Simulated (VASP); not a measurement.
# EuO (Fm-3m) in VASP: settings compared, part 2 of 3

VASP 6.6.1. Earlier steps stand in the parts before.

**7. Equation of state, PBE, collinear spin, ferromagnetic start, 17.35 Å³/atom (volume scaled by 1.02)**

Input file INCAR:

```
SYSTEM = EuO
PREC = Accurate
ENCUT = 520
EDIFF = 1E-7
ISMEAR = -1
SIGMA = 0.05
LREAL = .FALSE.
LASPH = .TRUE.
NELM = 150
ALGO = Normal
ISIF = 2
LWAVE = .FALSE.
LCHARG = .FALSE.
ISPIN = 2
MAGMOM = 7 0
LORBIT = 11
LMAXMIX = 6
GGA = PE
NBANDS = 22
```

Input file KPOINTS:

```
Automatic mesh
0
G
  9 9 9
  0 0 0
```

Input file POSCAR:

```
EuO
1.0
    0.0000000000      2.5889832779      2.5889832779
    2.5889832779      0.0000000000      2.5889832779
    2.5889832779      2.5889832779      0.0000000000
Eu O
1 1
Direct
    0.0000000000      0.0000000000      0.0000000000
    0.5000000000      0.5000000000      0.5000000000
```

Launch:

```sh
$ cat potpaw_PBE.64/Eu/POTCAR potpaw_PBE.64/O/POTCAR > POTCAR
$ mpirun -np 1 vasp_std > vasp.out
```

Wall time 71 s (1 thread of AMD EPYC 9R45 (Zen 5), shared host); peak memory 0.17 GiB.

The run converged. Its results:

| Property | Result |
| --- | --- |
| Free energy | -22.0004 eV |
| Pressure | -5.9 GPa |
| Band gap on the k mesh | none (metal or under the smearing width) |
| Net moment | 6.98 μB per cell |
| Site moments | Eu +6.59; O -0.10 μB |
| Valence electrons inside the program's atomic spheres | Eu 14.79; O 4.94 |

Caveat: spin-orbit coupling is left out, which moves the levels of the heavy elements; a cell with one magnetic atom can't hold antiferromagnetic order, which such compounds often take; without U or exact exchange the f levels are misplaced, which can close gaps and shift moments and volumes.

**8. Equation of state, PBE, collinear spin, ferromagnetic start, 17.69 Å³/atom (volume scaled by 1.04)**

Input file INCAR:

```
SYSTEM = EuO
PREC = Accurate ; ENCUT = 520
EDIFF = 1E-7 ; ISMEAR = -1
SIGMA = 0.05 ; LREAL = .FALSE.
LASPH = .TRUE. ; NELM = 100
ALGO = Normal ; ISIF = 2
LWAVE = .FALSE. ; LCHARG = .FALSE.
ISPIN = 2 ; MAGMOM = 7 0
LORBIT = 11 ; LMAXMIX = 6
GGA = PE ; NBANDS = 22
```

KPOINTS is that of step 7.

Input file POSCAR:

```
EuO
1.0
    0.0000000000      2.6057953287      2.6057953287
    2.6057953287      0.0000000000      2.6057953287
    2.6057953287      2.6057953287      0.0000000000
Eu O
1 1
Direct
    0.0000000000      0.0000000000      0.0000000000
    0.5000000000      0.5000000000      0.5000000000
```

Launch:

```sh
$ cat potpaw_PBE.64/Eu/POTCAR potpaw_PBE.64/O/POTCAR > POTCAR
$ mpirun -np 1 vasp_std > vasp.out
```

Run time: 51 s. Hardware: 1 thread of AMD EPYC 9R45 (Zen 5), shared host; peak memory 0.18 GiB.

The run converged. Its results:

| Property | Result |
| --- | --- |
| Free energy | -21.9735 eV |
| Pressure | -7.2 GPa |
| Band gap on the k mesh | none (metal or under the smearing width) |
| Net moment | 6.98 μB per cell |
| Site moments | Eu +6.60; O -0.10 μB |
| Valence electrons inside the program's atomic spheres | Eu 14.78; O 4.93 |

Caveat: spin-orbit coupling is left out, which moves the levels of the heavy elements; a cell with one magnetic atom can't hold antiferromagnetic order, which such compounds often take; without U or exact exchange the f levels are misplaced, which can close gaps and shift moments and volumes.

**9. Equation of state, PBE, collinear spin, ferromagnetic start, 18.03 Å³/atom (volume scaled by 1.06)**

Input file INCAR:

```
PREC = Accurate
ENCUT = 520
EDIFF = 1E-7
ISMEAR = -1
SIGMA = 0.05
LREAL = F
LASPH = T
NELM = 120
ALGO = Normal
ISIF = 2
LWAVE = F
LCHARG = F
ISPIN = 2
MAGMOM = 7 0
LORBIT = 11
LMAXMIX = 6
GGA = PE
NBANDS = 22
```

Input file KPOINTS:

```
Automatic mesh
0
Gamma
  9 9 9
```

Input file POSCAR:

```
EuO
1.0
    0.0000000000      2.6223931986      2.6223931986
    2.6223931986      0.0000000000      2.6223931986
    2.6223931986      2.6223931986      0.0000000000
Eu O
1 1
Direct
    0.0000000000      0.0000000000      0.0000000000
    0.5000000000      0.5000000000      0.5000000000
```

Potentials or basis: VASP PAW PBE potentials, release 64 (Eu, O).

Launch:

```sh
$ cat potpaw_PBE.64/Eu/POTCAR potpaw_PBE.64/O/POTCAR > POTCAR
$ mpirun -np 1 vasp_std > vasp.out
```

Run time: 60 s. Hardware: 1 thread of AMD EPYC 9R45 (Zen 5), shared host; peak memory 0.18 GiB.

The run converged. Its results:

```yaml
Free_energy: -21.9413 eV
Pressure: -8.3 GPa
Band_gap_on_the_k_mesh: none (metal or under the smearing width)
Net_moment: 6.99 μB per cell
Site_moments: Eu +6.60; O -0.10 μB
Valence_electrons_inside_the_program's_atomic_spheres: Eu 14.77; O 4.92
```

Caveat: spin-orbit coupling is left out, which moves the levels of the heavy elements; a cell with one magnetic atom can't hold antiferromagnetic order, which such compounds often take; without U or exact exchange the f levels are misplaced, which can close gaps and shift moments and volumes.

**10. Equation of state, PBE, collinear spin, ferromagnetic start**

Potentials or basis: VASP PAW PBE potentials, release 64 (Eu, O).

No new run: the results of the series are fitted here.

What came out:

| Quantity | Value |
| --- | --- |
| Equilibrium volume | 16.21 Å³/atom |
| Bulk modulus | 98 GPa |
| Pressure derivative of the bulk modulus | 4.7 |

Energy against volume, from the lowest point:
```
volume (Å³/atom)  energy (meV/atom)
          15.992               0.56
          16.333               0.00
          16.673               3.55
          17.013              10.87
          17.354              21.44
          17.694              34.92
          18.034              50.98
```

Caveat: spin-orbit coupling is left out, which moves the levels of the heavy elements; without U or exact exchange the f levels are misplaced, which can close gaps and shift moments and volumes. The state reached can hang on the start; a lower one may exist.

**11. Single point, PBEsol, collinear spin, ferromagnetic start**

Input file INCAR:

```
ALGO = Normal
EDIFF = 1E-7
ENCUT = 520
GGA = PS
ISIF = 2
ISMEAR = -1
ISPIN = 2
LASPH = True
LCHARG = False
LMAXMIX = 6
LORBIT = 11
LREAL = False
LWAVE = False
MAGMOM = 7 0
NBANDS = 22
NELM = 150
PREC = Accurate
SIGMA = 0.05
```

Input file KPOINTS:

```
k-points
0
Gamma
  9 9 9
```

Input file POSCAR:

```
EuO
1.0
    0.0000000000      2.5719500000      2.5719500000
    2.5719500000      0.0000000000      2.5719500000
    2.5719500000      2.5719500000      0.0000000000
Eu O
1 1
Direct
    0.0000000000      0.0000000000      0.0000000000
    0.5000000000      0.5000000000      0.5000000000
```

Potentials or basis: VASP PAW PBE potentials, release 64 (Eu, O).

Launch:

```sh
$ cat potpaw_PBE.64/Eu/POTCAR potpaw_PBE.64/O/POTCAR > POTCAR
$ mpirun -np 1 vasp_std > vasp.out
```

OUTCAR:

```text
EDIFF = 1E-7
   ENCUT = 520
   GGA = PS
   ISIF = 2
   ISMEAR = -1
   ISPIN = 2
   LASPH = True
   LORBIT = 11
   LREAL = False
   NELM = 150
   PREC = Accurate

 ion  position               nearest neighbor table
   1  0.000  0.000  0.000-   2 2.57   2 2.57   2 2.57   2 2.57   2 2.57   2 2.57
   2  0.500  0.500  0.500-   1 2.57   1 2.57   1 2.57   1 2.57   1 2.57   1 2.57

  LATTYP: Found a face centered cubic cell.
 ALAT       =     5.1439000000

  Lattice vectors:

 A1 = (   0.0000000000,   2.5719500000,   2.5719500000)
 A2 = (   2.5719500000,   0.0000000000,   2.5719500000)
 A3 = (   2.5719500000,   2.5719500000,   0.0000000000)

Analysis of symmetry for initial positions (statically):
=====================================================================
 Subroutine PRICEL returns:
 Original cell was already a primitive cell.

 Routine SETGRP: Setting up the symmetry group for a
 face centered cubic supercell.

 Subroutine GETGRP returns: Found 48 space group operations
 (whereof 48 operations were pure point group operations)
 out of a pool of 48 trial point group operations.

The static configuration has the point symmetry O_h .

Analysis of symmetry for dynamics (positions and initial velocities):
=====================================================================
 Subroutine PRICEL returns:
 Original cell was already a primitive cell.

 Routine SETGRP: Setting up the symmetry group for a
 face centered cubic supercell.

 Subroutine GETGRP returns: Found 48 space group operations
 (whereof 48 operations were pure point group operations)
 out of a pool of 48 trial point group operations.

The dynamic configuration has the point symmetry O_h .

Analysis of structural, dynamic, and magnetic symmetry:
=====================================================================
 Subroutine PRICEL returns:
 Original cell was already a primitive cell.

 Routine SETGRP: Setting up the symmetry group for a
 face centered cubic supercell.

 Subroutine GETGRP returns: Found 48 space group operations
 (whereof 48 operations were pure point group operations)
 out of a pool of 48 trial point group operations.

The overall configuration has the point symmetry O_h .

 Subroutine INISYM returns: Found 48 space group operations
 (whereof 48 operations are pure point group operations),
 and found     1 'primitive' translations

----------------------------------------------------------------------------------------

                                     Primitive cell

  volume of cell :      34.0265

  direct lattice vectors                    reciprocal lattice vectors
     0.000000000  2.571950000  2.571950000    -0.194405023  0.194405023  0.194405023
     2.571950000  0.000000000  2.571950000     0.194405023 -0.194405023  0.194405023
     2.571950000  2.571950000  0.000000000     0.194405023  0.194405023 -0.194405023

  length of vectors
     3.637286572  3.637286572  3.637286572     0.336719378  0.336719378  0.336719378

  position of ions in fractional coordinates (direct lattice)
     0.000000000  0.000000000  0.000000000
     0.500000000  0.500000000  0.500000000

  ion indices of the primitive-cell ions
   primitive index   ion index
                 1           1
                 2           2
[... 65 lines left out ...]
   ICHARG =      2    charge: 1-file 2-atom 10-const
   ISPIN  =      2    spin polarized calculation?
   LNONCOLLINEAR =      F non collinear calculations
   LSORBIT =      F    spin-orbit coupling
   LASPH  =      T    aspherical Exc in radial PAW
   ENCUT  =  520.0 eV  38.22 Ry    6.18 a.u.   6.76  6.76  6.76*2*pi/ulx,y,z
   NELM   =    150;   NELMIN=  2; NELMDL= -5     # of ELM steps
   EDIFF  = 0.1E-06   stopping-criterion for ELM
   LREAL  =      F    real-space projection
   EDIFFG = 0.1E-05   stopping-criterion for IOM
   NSW    =      0    number of steps for IOM
   IBRION =     -1    ionic relax: 0-MD 1-quasi-New 2-CG
   NFREE  =      0    steps in history (QN), initial steepest desc. (CG)
   ISIF   =      2    stress and relaxation
   ISYM   =      2    0-nonsym 1-usesym 2-fastsym
   POTIM  = 0.5000    time-step for ionic-motion
   TEBEG  =    0.0;   TEEND  =   0.0 temperature during run
   PSTRESS=    0.0 pullay stress
   NELECT =      23.0000    total number of electrons
   NUPDOWN=      -1.0000    fix difference up-down
   EMIN   =  10.00;   EMAX   =-10.00  energy-range for DOS
   EFERMI =   0.00;   METHOD = LEGACY
   ISMEAR =    -1;   SIGMA  =   0.05  broadening in eV -4-tet -1-fermi 0-gaus
   EFERMI_NEDOS =   21; number of points for ismear=-14 and -15
   IALGO  =     38    algorithm
   IMIX   =      4    mixing-type and parameters
     AMIX     =   0.40;   BMIX     =  1.00
     AMIX_MAG =   1.60;   BMIX_MAG =  1.00
  volume/ion in A,a.u.               =      17.01       114.81
  Fermi-wavevector in a.u.,A,eV,Ry     =   1.436740  2.715045 28.085452  2.064223
  Thomas-Fermi vector in A             =   2.555895
   LORBIT       =     11    0 simple, 1 ext, 2 COOP (PROOUT), +10 PAW based schemes
   GGA     = PS    functional components
   LHFCALC =     F    Hartree Fock is set to
   AEXX    =    0.0000 exact exchange contribution
   IVDW    =     0    specifies the selected vdW correction
   LEPSILON=     F    determine dielectric tensor
   LRPA    =     F    only Hartree local field effects (RPA)
 spin polarized calculation
  energy-cutoff  :      520.00
  volume of cell :       34.03
 maximum number of plane-waves:       941
   NGX = 13   NGY = 13   NGZ = 13

 number of electron      22.9999993 magnetization       6.9597943

 Free energy of the ion-electron system (eV)
  ---------------------------------------------------
  ext. energy  EPLUGINS =         0.00000000
  ---------------------------------------------------
  free energy    TOTEN  =       -22.68225241 eV

  energy without entropy =      -22.66963725  energy(sigma->0) =      -22.67594483

 E-fermi :   4.5448     XC(G=0): -11.1091

 val. band max:        4.5182061478   @ k =  -0.4444   0.4444   0.0000
 cond. band min:       4.5511973953   @ k =  -0.4444   0.4444   0.0000
 fundamental gap:      0.0329912475
 Fermi energy:         4.5447899677

 spin component 1

 k-point     1 :       0.0000    0.0000    0.0000
  band No.  band energies     occupation
      1     -36.9799      1.00000
      2     -15.3723      1.00000
      3     -15.3723      1.00000
      4     -15.3722      1.00000
      5     -14.1186      1.00000
      6       0.6468      1.00000
[... 589 lines left out ...]
     21      10.9452      0.00000
     22      14.2270      0.00000

 [... further k-points ...]

 spin component 2

 k-point     1 :       0.0000    0.0000    0.0000
  band No.  band energies     occupation
      1     -33.9585      1.00000
      2     -14.1976      1.00000
      3     -13.0721      1.00000
      4     -13.0721      1.00000
      5     -13.0721      1.00000
      6       0.7224      1.00000
[... 589 lines left out ...]
     21      12.3859      0.00000
     22      15.5408      0.00000

 [... further k-points ...]

------------------------ aborting loop because EDIFF is reached ----------------------------------------

  FORCE on cell =-STRESS in cart. coord.  units (eV):
  Direction    XX          YY          ZZ          XY          YZ          ZX
  --------------------------------------------------------------------------------------
  -------------------------------------------------------------------------------------
  Total       -2.0187226     -2.0187226     -2.0187226      0.0000000      0.0000000     -0.0000000
  in kB      -95.0538395    -95.0538395    -95.0538395      0.0000000      0.0000000     -0.0000000
  external PRESSURE =     -95.0538395 kB  Pullay stress =       0.0000000 kB

 VOLUME and BASIS-vectors are now :
 -----------------------------------------------------------------------------
  energy-cutoff  :      520.00
  volume of cell :       34.03
      direct lattice vectors                 reciprocal lattice vectors
     0.000000000  2.571950000  2.571950000    -0.194405023  0.194405023  0.194405023
     2.571950000  0.000000000  2.571950000     0.194405023 -0.194405023  0.194405023
     2.571950000  2.571950000  0.000000000     0.194405023  0.194405023 -0.194405023

 POSITION                                       TOTAL-FORCE (eV/Angst)
 -----------------------------------------------------------------------------------
      0.00000      0.00000      0.00000        -0.000000      0.000000     -0.000000
      2.57195      2.57195      2.57195         0.000000     -0.000000      0.000000
 -----------------------------------------------------------------------------------
    total drift:                                0.000000      0.000000      0.000000

  FREE ENERGIE OF THE ION-ELECTRON SYSTEM (eV)
  ---------------------------------------------------
  free  energy   TOTEN  =       -22.6822524057 eV

  energy  without entropy=      -22.6696372542  energy(sigma->0) =      -22.67594483

 total charge

# of ion       s       p       d       f       tot
--------------------------------------------------
    1        2.027   5.730   0.397   6.600  14.754
    2        1.550   3.369   0.000   0.000   4.919
--------------------------------------------------
tot          3.577   9.099   0.397   6.600  19.673

 magnetization (x)

# of ion       s       p       d       f       tot
--------------------------------------------------
    1       -0.009  -0.094   0.143   6.549   6.588
    2       -0.004  -0.096   0.000   0.000  -0.100
--------------------------------------------------
tot         -0.014  -0.190   0.143   6.549   6.488
```

OSZICAR:

```text
N       E                     dE             d eps       ncg     rms          rms(c)
DAV:   1     0.142480337867E+03    0.14248E+03   -0.88802E+03  4258   0.492E+03
[... 11 lines left out ...]
DAV:  13    -0.226823567200E+02    0.11578E-03   -0.96446E-04  5594   0.441E-01    0.212E-01
DAV:  14    -0.226822489843E+02    0.10774E-03   -0.41890E-04  4628   0.321E-01    0.480E-02
DAV:  15    -0.226822513924E+02   -0.24081E-05   -0.29770E-05  5844   0.391E-02    0.271E-02
DAV:  16    -0.226822521409E+02   -0.74844E-06   -0.18690E-06  5482   0.157E-02    0.180E-02
DAV:  17    -0.226822525173E+02   -0.37642E-06   -0.12450E-06  4652   0.175E-02    0.175E-02
DAV:  18    -0.226822524387E+02    0.78616E-07   -0.11426E-06  4310   0.178E-02    0.429E-03
DAV:  19    -0.226822524057E+02    0.33005E-07   -0.64441E-08  2282   0.360E-03
   1 F= -.22682252E+02 E0= -.22675945E+02  d E =-.126152E-01  mag=     6.9598
```

stdout:

```text
POSCAR found type information on POSCAR EuO
 POSCAR found :  2 types and       2 ions
 scaLAPACK will be used
 -----------------------------------------------------------------------------
|                                                                             |
|                                                                             |
|     You enforced a specific xc type in the INCAR file but a different       |
|     I HOPE YOU KNOW WHAT YOU ARE DOING!                                     |
|                                                                             |
 -----------------------------------------------------------------------------

 LDA part: xc-table for (Slater+PW92), standard interpolation
 POSCAR, INCAR and KPOINTS ok, starting setup
 FFT: planning ... GRIDC
 FFT: planning ... GRID_SOFT
 FFT: planning ... GRID
 WAVECAR not read
 entering main loop
```

Run time: 63 s. Hardware: 1 thread of Intel Xeon 6975P-C (Granite Rapids), shared host; peak memory 0.21 GiB.

Results:

```yaml
Free_energy: -22.6823 eV
Pressure: -9.5 GPa
Band_gap_on_the_k_mesh: none (metal or under the smearing width)
Net_moment: 6.96 μB per cell
Site_moments: Eu +6.59; O -0.10 μB
Valence_electrons_inside_the_program's_atomic_spheres: Eu 14.75; O 4.92
```

Levels at points of the mesh, in eV from the Fermi level:
Spin up:
```
           k point  band 12  band 13  band 14  band 15  band 16  band 17  band 18  band 19
(0.00, 0.00, 0.00)    -0.27    -0.27     0.02     0.02     0.02     1.54     1.54     1.54
```
Spin down:
```tsv
k point	band 4	band 5	band 6	band 7	band 8	band 9	band 10	band 11	band 12	band 13
(0.00, 0.00, 0.00)	-17.62	-17.62	-3.82	-3.82	-3.82	0.51	2.64	2.64	2.64	3.56
```

Caveat: the PAW data sets were made with another functional, which shifts forces and pressure a little; spin-orbit coupling is left out, which moves the levels of the heavy elements; a cell with one magnetic atom can't hold antiferromagnetic order, which such compounds often take; without U or exact exchange the f levels are misplaced, which can close gaps and shift moments and volumes. The state reached can hang on the start; a lower one may exist.

**12. Equation of state, PBEsol, collinear spin, ferromagnetic start, 15.99 Å³/atom (volume scaled by 0.94)**

INCAR is that of step 11.

KPOINTS is that of step 11.

Input file POSCAR:

```
EuO
1.0
    0.0000000000      2.5194464923      2.5194464923
    2.5194464923      0.0000000000      2.5194464923
    2.5194464923      2.5194464923      0.0000000000
Eu O
1 1
Direct
    0.0000000000      0.0000000000      0.0000000000
    0.5000000000      0.5000000000      0.5000000000
```

Potentials or basis: VASP PAW PBE potentials, release 64 (Eu, O).

Launch:

```sh
$ cat potpaw_PBE.64/Eu/POTCAR potpaw_PBE.64/O/POTCAR > POTCAR
$ mpirun -np 1 vasp_std > vasp.out
```

Wall time 52 s (1 thread of Intel Xeon 6975P-C (Granite Rapids), shared host); peak memory 0.2 GiB.

It converged, with:

| Item | Value |
| --- | --- |
| Free energy | -22.7720 eV |
| Pressure | -4.7 GPa |
| Band gap on the k mesh | none (metal or under the smearing width) |
| Net moment | 6.91 μB per cell |
| Site moments | Eu +6.56; O -0.10 μB |
| Valence electrons inside the program's atomic spheres | Eu 14.79; O 4.94 |

Caveat: the PAW data sets were made with another functional, which shifts forces and pressure a little; spin-orbit coupling is left out, which moves the levels of the heavy elements; a cell with one magnetic atom can't hold antiferromagnetic order, which such compounds often take; without U or exact exchange the f levels are misplaced, which can close gaps and shift moments and volumes.

**13. Equation of state, PBEsol, collinear spin, ferromagnetic start, 16.33 Å³/atom (volume scaled by 0.96)**

INCAR is that of step 12.

KPOINTS is that of step 12.

Input file POSCAR:

```
EuO
1.0
    0.0000000000      2.5371896578      2.5371896578
    2.5371896578      0.0000000000      2.5371896578
    2.5371896578      2.5371896578      0.0000000000
Eu O
1 1
Direct
    0.0000000000      0.0000000000      0.0000000000
    0.5000000000      0.5000000000      0.5000000000
```

Launch:

```sh
$ cat potpaw_PBE.64/Eu/POTCAR potpaw_PBE.64/O/POTCAR > POTCAR
$ mpirun -np 1 vasp_std > vasp.out
```

Wall time 59 s (1 thread of Intel Xeon 6975P-C (Granite Rapids), shared host); peak memory 0.21 GiB.

It converged, with:

- Free energy: -22.7490 eV
- Pressure: -6.5 GPa
- Band gap on the k mesh: none (metal or under the smearing width)
- Net moment: 6.93 μB per cell
- Site moments: Eu +6.57; O -0.10 μB
- Valence electrons inside the program's atomic spheres: Eu 14.78; O 4.93

Caveat: the PAW data sets were made with another functional, which shifts forces and pressure a little; spin-orbit coupling is left out, which moves the levels of the heavy elements; a cell with one magnetic atom can't hold antiferromagnetic order, which such compounds often take; without U or exact exchange the f levels are misplaced, which can close gaps and shift moments and volumes.

(Part 2 of 3 ends here.)
